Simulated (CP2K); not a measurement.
The system is GaN.

```
CELL_PARAMETERS angstrom
3.18693 0.00000 0.00000
1.59347 2.75996 0.00000
1.59347 0.91999 2.60212
ATOMIC_POSITIONS crystal
Ga 0.00000 0.00000 0.00000
N 0.25000 0.25000 0.25000
```

The cell is a database's computed one.

Base run:

- Program: CP2K 2026.2
- Functional: PBEsol
- Potentials or basis: POTENTIAL_UZH Ga GTH-PBE-q13, N GTH-PBE-q5; TZVP-MOLOPT-PBE-GTH basis
- Density cutoff: 6123 eV
- k mesh: 10 × 10 × 10
- Occupations: fermi-dirac, width 0.05 eV
- Spin: no spin polarisation

Its results: band gap on the k mesh 1.59 eV, direct; pressure 1.7 GPa.

Q: The run is repeated on the same cell with these changes: functional from PBEsol to PBE; potential files from those of the base run to others of the same set. What comes out?

A: Band gap on the k mesh 1.69 eV, direct; pressure 7.1 GPa.

PBE binds less tightly than PBEsol, so the same cell stands under more pressure.

Caveats: the basis of atomic orbitals isn't converged, which shifts pressures, moduli and gaps; the potentials were made for another functional, which shifts forces and pressure (some runs); the run breaks the cell's symmetry a little (some runs).

Not every run made on this cell is shown here.

Wall times with 2 atoms in the input: PBE band structure, 71 s on 2 threads of AMD EPYC 9R14 (Zen 4); PBEsol single point, 2.7 min on one thread of Intel Xeon Platinum 8259CL (Skylake/Cascade Lake). The times give a sense of scale, and aren't a controlled comparison. The hosts were shared, so the times are rough.
